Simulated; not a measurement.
The system is HgI2.

```
CELL_PARAMETERS angstrom
2.36680 -3.70415 0.00000
2.36680 3.70415 0.00000
0.00000 0.00000 13.94300
ATOMIC_POSITIONS crystal
Hg 0.34140 0.65860 0.50390
Hg 0.65860 0.34140 0.00390
I 0.59310 0.40690 0.37110
I 0.40690 0.59310 0.87110
I 0.08940 0.91060 0.63680
I 0.91060 0.08940 0.13680
```

Program: an electronic-structure code. Alike in all runs: task band structure; potentials or basis built-in PAW; no spin polarisation; cell as given.

Question: Order these runs on this cell by their band gap on the k mesh, lowest first.
A. level r2SCAN; k mesh 6 × 6 × 2; cutoff (eV) 500; smearing fixed; level r2scan; run kind scf
B. level LDA; k mesh 6 × 6 × 2; cutoff (eV) 420; smearing fixed; level lda; run kind scf
C. level HSE06; k mesh 4 × 4 × 2; cutoff (eV) 420; smearing fixed; level hse06; run kind scf
D. level PBE0; k mesh 6 × 6 × 2; cutoff (eV) 420; smearing fermi-dirac 0.05 eV; points for each segment of the path 4

Answer: B (1.89 eV), A (2.32 eV), C (2.97 eV), D (3.67 eV).

Caveats: spin-orbit coupling is left out, which moves the levels of the heavy elements.

A k mesh can miss the band edges.

Not every run made on this cell is shown here.

Cost: 4 timed runs behind this (inputs of 6 atoms) took 15 s to 5 min of wall time each, on 2 threads of AMD EPYC 7R13 (Zen 3), plus one NVIDIA H100 GPU for 2 of the runs. The hosts were shared with other jobs. The program was a development build.
